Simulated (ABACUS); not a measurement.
Write an ASE script for ABACUS 3.10.1 that does the following.

```yaml
Task: single point
Functional: PBE
Potentials_or_basis: PseudoDojo NC SR 0.4.1 PBE standard
Cutoff: 1361 eV
Density_cutoff: 5442 eV
Basis: DZP LCAO (the cutoffs set its grid)
k_mesh: 4 × 4 × 4
Occupations: fermi-dirac, width 0.05 eV
Spin: collinear spin, antiferromagnetic start
Starting_moments: "[3.0, -3.0, 3.0, -3.0, 0.0, 0.0, 0.0, 0.0, 0.0, 0.0] μB"
Radial_cutoff_of_the_potentials_pseudo_rcut: 7 bohr
Orbital_files: Fe Fe_confined-atom_7au_3s2p2d1f.orb, O O_confined-atom_6au_2s2p1d.orb
SCF_threshold_on_the_density: 1e-07
Max_SCF_steps: 100
Eigensolver: genelpa
Mixing: broyden
Mixing_share: 0.4
Symmetry_key: 0
```

The structure of Fe2O3 (Hematite) lies in POSCAR:

```
Fe2O3
1.0
    2.5190000000      1.4543453281      4.5906666667
   -2.5190000000      1.4543453281      4.5906666667
    0.0000000000     -2.9086906562      4.5906666667
Fe O
4 6
Direct
    0.3553000000      0.3553000000      0.3553000000
    0.1447000000      0.1447000000      0.1447000000
    0.6447000000      0.6447000000      0.6447000000
    0.8553000000      0.8553000000      0.8553000000
    0.5559000000      0.2500000000      0.9441000000
    0.2500000000      0.9441000000      0.5559000000
    0.9441000000      0.5559000000      0.2500000000
    0.4441000000      0.7500000000      0.0559000000
    0.7500000000      0.0559000000      0.4441000000
    0.0559000000      0.4441000000      0.7500000000
```

The input as run:

run_abacus.py

```python
"""ABACUS run from a structure file: ASE reads it, the script writes STRU, KPT and INPUT."""
import re
import subprocess
from ase.io import read
from ase.units import Bohr

atoms = read("POSCAR")
atoms = atoms[(-atoms.numbers).argsort(kind="stable")]  # ABACUS lists atoms element by element
pseudo = {'Fe': 'Fe.upf', 'O': 'O.upf'}
orbital = {'Fe': 'Fe_confined-atom_7au_3s2p2d1f.orb', 'O': 'O_confined-atom_6au_2s2p1d.orb'}
magmoms = [3.0, -3.0, 3.0, -3.0, 0.0, 0.0, 0.0, 0.0, 0.0, 0.0]
kmesh = [4, 4, 4]
params = {
    'suffix': 'Fe2O3',
    'calculation': 'scf',
    'basis_type': 'lcao',
    'pseudo_dir': './',
    'orbital_dir': './',
    'symmetry': 0,
    'dft_functional': 'pbe',
    'ecutwfc': 100,
    'pseudo_rcut': 7,
    'nspin': 2,
    'nbands': 66,
    'ks_solver': 'genelpa',
    'smearing_method': 'fd',
    'smearing_sigma': 0.00367493,
    'scf_thr': 1e-07,
    'scf_nmax': 100,
    'mixing_type': 'broyden',
    'mixing_beta': 0.4,
    'cal_force': 1,
    'cal_stress': 1,
    'out_mul': 1,
    'out_chg': 1,
    'out_pot': 2,
    'out_elf': 1,
}

symbols = atoms.get_chemical_symbols()
elements = list(dict.fromkeys(symbols))
lines = ["ATOMIC_SPECIES"] + [f"{e} {atoms.get_masses()[symbols.index(e)]:.4f} {pseudo[e]}" for e in elements]
if orbital:
    lines += ["", "NUMERICAL_ORBITAL"] + [orbital[e] for e in elements]
lines += ["", "LATTICE_CONSTANT", f"{1 / Bohr:.10f}", "", "LATTICE_VECTORS"]
lines += [" ".join(f"{x:.10f}" for x in v) for v in atoms.cell]
lines += ["", "ATOMIC_POSITIONS", "Direct"]
for e in elements:
    lines += ["", e, "0.0", str(symbols.count(e))]
    for i, p in enumerate(atoms.get_scaled_positions(wrap=False)):
        if symbols[i] == e:
            mag = "" if magmoms is None else " mag " + " ".join(str(x) for x in (magmoms[i] if isinstance(magmoms[i], list) else [magmoms[i]]))
            lines.append(" ".join(f"{x:.10f}" for x in p) + " 1 1 1" + mag)
open("STRU", "w").write("\n".join(lines) + "\n")
open("KPT", "w").write("K_POINTS\n0\nGamma\n%d %d %d 0 0 0\n" % tuple(kmesh))
open("INPUT", "w").write("INPUT_PARAMETERS\n" + "".join(f"{k:<20s}{v}\n" for k, v in params.items()))

done = subprocess.run(['mpirun', '-np', '4', 'abacus'])
if done.returncode:
    raise SystemExit(done.returncode)
log = open("OUT.Fe2O3/running_scf.log").read()
print("final energy (eV):", re.findall(r"FINAL_ETOT_IS (\S+)", log))
```

Potentials or basis: PseudoDojo NC SR 0.4.1 PBE standard, DZP LCAO (the cutoffs set its grid).

Launch:

```sh
$ OMP_NUM_THREADS=1 python run_abacus.py > log
```

It gave:

```
Pressure               : 0.4 GPa
Largest force          : 0.194 eV/Å
Band gap on the k mesh : 0.82 eV, direct
Net moment             : 0.00 μB per cell
Absolute moment        : 15.36 μB per cell
Site moments           : Fe +3.84, -3.84; O +0.00 μB
Mulliken charges       : Fe +0.55; O -0.36 e
```

Caveat: the atomic orbitals were generated for these runs and aren't a published set; Mulliken charges move with the basis; the basis of atomic orbitals isn't converged, which shifts pressures, moduli and gaps.

Run time: 68 s on 4 MPI ranks on Intel(R) Xeon(R) 6975P-C (Granite Rapids) (shared host), peak memory 0.96 GiB a rank.
